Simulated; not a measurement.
**SnPbO3 (Pm-3m), two-dimensional strain map**

All numbers below come from an electronic-structure code, DFT PBE, scalar-relativistic, plane waves, PAW. Cutoff 420 eV, Γ-centred 8×8×8 k-points, Gaussian smearing of 0.05 eV. Spin–orbit coupling is left out, which matters for the heavy elements here. No spin polarisation. Energies are free energies at this smearing, counted from the undisturbed cell; pressure is positive in compression.

The undisturbed cell (as given, not relaxed at this level; it stands at -0.5 GPa, and it needn't be the usual structure):

```xyz
5
Lattice="4.1277 0.0000 0.0000 0.0000 4.1277 0.0000 0.0000 0.0000 4.1277" Properties=species:S:1:pos:R:3 pbc="T T T"
Sn    2.0638    2.0638    2.0638
Pb    0.0000    0.0000    0.0000
O     2.0638    2.0638    0.0000
O     2.0638    0.0000    2.0638
O     0.0000    2.0638    2.0638
```

The cell is strained by p along both x and y and by q along z, fractional coordinates fixed. Points are written (p, q).

Energy above the undisturbed cell in meV/atom (a dash: not computed):

```csv
p \ q,-0.030,-0.015,0.000,0.015,0.030
-0.030,54.0,37.8,28.0,23.7,24.1
0.000,10.1,–,0.0,–,10.3
0.030,23.3,–,26.8,–,49.1
```

Pressure in GPa:

```
 p \ q  -0.030  -0.015  0.000  0.015  0.030
-0.030    15.9    12.8    9.9    7.4    5.2
 0.000     4.5       –   -0.5      –   -4.2
 0.030    -3.6       –   -7.6      –  -10.6
```

Gap on the k-mesh in eV:

```
 p \ q  -0.030  -0.015  0.000  0.015  0.030
-0.030    2.19    1.96   1.75   1.55   1.37
 0.000    1.37       –   1.00      –   0.63
 0.030    0.67       –   0.31      –   0.00
```

Where the gap reads zero the k-mesh, chosen for the insulator, is on the coarse side.

Symmetry holds off the tilts and polar distortions that many cubic perovskites undergo.

Time and hardware: 11 of the runs behind this (PBE single point; inputs of 5 atoms) needed 2 to 4.6 s of wall time each (median 3.8 s), on one thread (processor not recorded). Launch command: `dft run input.yaml --threads 1 --pin off --max-ram 1228MiB --backend cpu --events-out ev --progress --plain --runs-dir out`. The program was a development build.
